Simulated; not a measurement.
# ZrO2: do energies and stresses tell the same story?

Computed with DFT PBE, scalar-relativistic, plane waves, PAW.

Plane waves to 420 eV, a k mesh through Γ of 4×6×6 on the computed 12-atom cell and Gaussian smearing (0.02 eV); no spin polarisation.

Relaxed cell: Pca2_1, a = 5.324 Å, b = 5.098 Å, c = 5.128 Å, α = 90.00°, β = 90.00°, γ = 90.00°, 12 atoms in the primitive cell. This form isn't the usual stable structure of the compound.

Energies at zero smearing and pressures from the stress tensor, at volumes with shape and atoms relaxed:
```tsv
V (Å³/atom)	E − E(first) (meV/atom)	P (GPa)
10.554	0.00	20.63
10.902	-36.65	13.16
11.250	-57.45	6.11
11.598	-63.90	0.01
11.946	-58.65	-4.49
```

Task: Check P = −dE/dV between neighbouring volumes, and get the bulk modulus from the pressures alone.

Result: With 1 eV/Å³ = 160.2 GPa:
```csv
middle V (Å³/atom),−ΔE/ΔV (GPa),mean P (GPa)
10.728,16.875,16.893
11.076,9.578,9.631
11.424,2.974,3.060
11.772,-2.422,-2.239
```

The two differ by 0.18 GPa at most. The mean of two end pressures misses the average over a step by about ΔV² P″/12, up to 0.16 GPa here; with that taken off 0.02 GPa remains. Around V = 11.598 Å³/atom, the two neighbours give B = −V ΔP/ΔV = 11.598 × 10.60 / 0.696 = 176.6 GPa, against B0 = 183.9 GPa from the Birch–Murnaghan fit of the energies.

Cost: 6 runs of about 31 core-minutes in all, on Intel Xeon Platinum 8259CL (Skylake/Cascade Lake) (shared hosts).